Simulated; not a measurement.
SnAs: computed properties

Level of theory: DFT PBEsol, scalar-relativistic, plane waves, PAW.

Plane waves to 420 eV, a k mesh through Γ of 12×12×12 on the computed 2-atom cell and Gaussian smearing (0.10 eV); no spin polarisation.

The structure is relaxed at this level of theory with its symmetry kept. Whether it is the stable form of this composition wasn't checked.

```
Sn As
1.0
     0.00000    2.85649    2.85649
     2.85649    0.00000    2.85649
     2.85649    2.85649    0.00000
Sn As
1 1
Direct
  0.00000 0.00000 0.00000
  0.50000 0.50000 0.50000
```

```json
{
 "Space group": "Fm-3m (No. 225)",
 "Volume per atom": "157.3 bohr³",
 "Formation energy from the elements' standard states (uncorrected)": "-0.092 eV/atom",
 "Kohn–Sham band gap": "none (metal)",
 "Density of states at the Fermi level": "0.65 states/eV per cell",
 "Löwdin character within 0.5 eV of the Fermi level": "As 4p 44 %, Sn 5p 30 %, Sn 5s 20 %",
 "Bulk modulus": "73 GPa",
 "Its pressure derivative": "4.8",
 "Bader charges (e)": "Sn (1 in the cell) 0.65, As (1 in the cell) -0.65"
}
```

Timing: 8 of the runs behind this (inputs of 2 atoms) needed 1.5 to 24 s of wall time each (median 4.2 s), on 1 to 4 threads of Arm Neoverse V1 or virtual AMD Turin (Zen 5), where recorded. Some hosts were shared, and the program was a development build.
